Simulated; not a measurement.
# OsRu under changes of volume

One of the cells (13.848 Å³/atom); the others are scaled copies at fixed shape and fractional positions:

```
CELL_PARAMETERS angstrom
2.72701 0.00000 0.00000
-1.36351 2.36166 0.00000
0.00000 0.00000 4.30032
ATOMIC_POSITIONS crystal
Os 0.33333 0.66667 0.50000
Ru 0.00000 0.00000 0.00000
```

The cell comes from a database or a generator and needn't be the stable form of this composition.

- Program: an electronic-structure code
- Functional: PBE
- Potentials or basis: built-in PAW
- Cutoff: 420 eV (not typed: the program's choice for these potentials)
- k mesh: 11 × 11 × 6
- Occupations: fermi-dirac, width 0.05 eV
- Spin: no spin polarisation

| volume (Å³/atom) | energy over the lowest point (meV/atom) | pressure (GPa) |
| --- | --- | --- |
| 13.017 | 91.57 | 31.7 |
| 13.294 | ? | ? |
| 13.571 | 16.40 | 12.7 |
| 13.848 | 1.68 | 4.7 |
| 14.125 | 0.00 | -2.5 |
| 14.402 | 9.98 | -8.8 |
| 14.678 | 30.31 | -14.5 |

Question: What does the run at 13.294 Å³/atom give?

Answer: Energy over the lowest point 45.77 meV/atom; pressure 21.6 GPa.

Worked out: A Birch-Murnaghan fit of order 3 (a polynomial in V^(-2/3)) to the other rows has its minimum at 14.02 Å³/atom with B0 = V·E''(V) = 356 GPa and B' = 4.7 at fixed shape and positions, which overstates the stiffness. It gives 45.78 meV/atom at 13.294 Å³/atom, against the run's 45.77, and -dE/dV = 21.6 GPa, against 21.6.

Energies are extrapolated to zero smearing.

Time and hardware: 7 timed runs behind this (PBE single point; inputs of 2 atoms) needed 1.3 to 1.7 s of wall time each (median 1.5 s), on 2 threads of Intel Xeon at 2.7 GHz. Launch command: `dft run input.yaml --threads 2 --pin off --max-ram 5120MiB --backend cpu --events-out ev --progress --plain --runs-dir out`. The hosts were shared, so the times are rough. The program was a development build.
